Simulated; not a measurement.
The system is MnPt.

```xyz
2
Lattice="2.8300 0.0000 0.0000 0.0000 2.8300 0.0000 0.0000 0.0000 3.6600" Properties=species:S:1:pos:R:3 pbc="T T T"
Pt    1.4150    1.4150    1.8300
Mn    0.0000    0.0000    0.0000
```

```yaml
Program: an electronic-structure code
Task: relaxation of cell and atoms
Functional: PBEsol
Dispersion: D4
Potentials_or_basis: built-in PAW
Cutoff: "420 eV (not typed: the program's choice for these potentials)"
k_mesh: 9 × 9 × 7
Occupations: fermi-dirac, width 0.05 eV
Spin: collinear spin, ferromagnetic start
Starting_moments: "[0.0, 4.0] μB"
```

At the start: volume 14.66 Å³/atom.

Q: Where does the relaxation end?

A: It ends after 8 steps and the volume is 14.21 Å³/atom (-3.1 %); space group P4/mmm (No. 123, to 0.05 Å); moment 4.29 μB per cell.

Step by step:
| step | energy change (eV) | largest force (eV/Å) | volume (Å³) |
| --- | --- | --- | --- |
| 1 | 0.0000 | 0.0000 | 29.31 |
| 2 | -0.0261 | 0.0000 | 27.53 |
| 3 | -0.0342 | 0.0000 | 28.18 |
| 4 | -0.0360 | 0.0000 | 28.24 |
| 5 | -0.0432 | 0.0000 | 28.44 |
| 6 | -0.0438 | 0.0000 | 28.43 |
| 7 | -0.0440 | 0.0000 | 28.41 |
| 8 | -0.0436 | 0.0000 | 28.41 |

Final structure:
```yaml
crystal:
  lattice:
    - [2.88004, 0.00000, 0.00000]
    - [0.00000, 2.88004, 0.00000]
    - [0.00000, 0.00000, 3.42555]
  atoms:
    - { symbol: Pt, position: [0.50000, 0.50000, 0.50000] }
    - { symbol: Mn, position: [0.00000, 0.00000, 0.00000] }
```

Caveat: the plane-wave basis is chosen anew once the cell has moved, so the energies of steps on either side of that aren't comparable; the PAW data sets come from PBE, with cores solved anew for the run's functional, which leaves a small shift of forces and pressure.

Cost: the PBEsol+D4 cell relaxation behind this (2 atoms in its input) took 8.2 s of wall time on 2 threads of AMD EPYC 9R45 (Zen 5), with a peak memory of 0.43 GiB. Command: `dft run input.yaml --threads 2 --pin off --max-ram 5632MiB --backend cpu --events-out ev --progress --plain --runs-dir out`. The host was shared with other jobs. The program was a development build.
